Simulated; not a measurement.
A plane-wave DFT run (scalar-relativistic PAW potentials unless the input names others): input and command.

```yaml
crystal:
  lattice:
    - [3.8151767054, 0.0, 0.0]
    - [0.0, 3.8151767054, 0.0]
    - [0.0, 0.0, 5.0615795521]
  atoms:
    - { symbol: Sn, position: [0.5, 0.0, 0.2269651528] }
    - { symbol: Sn, position: [0.0, 0.5, 0.7730348472] }
    - { symbol: O, position: [0.0, 0.0, 0.0] }
    - { symbol: O, position: [0.5, 0.5, 0.0] }
basis:
  ecutwfc: 500
kpoints:
  mp_grid: { grid: [10, 10, 8] }
hamiltonian:
  xc: r2scan
  hubbard: { sites: [{ species: Sn, l: f, u_eff: 4.0 }] }
scf:
  occupations: { method: gaussian, width: 0.01 }
  max_iter: 60
output:
  forces: true
  eigenvalues: true
  stress: true
```

```bash
dft run input.yaml --threads 1 --pin off --max-ram 2560MiB --backend cpu --events-out ev --progress --plain --runs-dir out
```

Question: What is wrong with this input?

Answer: The program refuses it, because of a U on a shell that isn't there (hamiltonian.hubbard: not typed → {"sites": [{"species": "Sn", "l": "f", "u_eff": 4.0}]}). Without that key it is accepted.

Abridged log:
```
Error: inconsistent input (hamiltonian.hubbard.sites[].l, hamiltonian.hubbard.sites[].shell): the file of Sn doesn't list 4f, and it can't be added: PBE doesn't bind the shell 4f of the free atom, whose level lies at +1.05 eV. Type an atom or ion with it (hamiltonian.pseudopotentials.projection_atoms), take another file or name another shell
```

Cost: 1 run of about 0.0058 core-minutes, on Intel Xeon Platinum 8175M (Skylake/Cascade Lake) (shared hosts).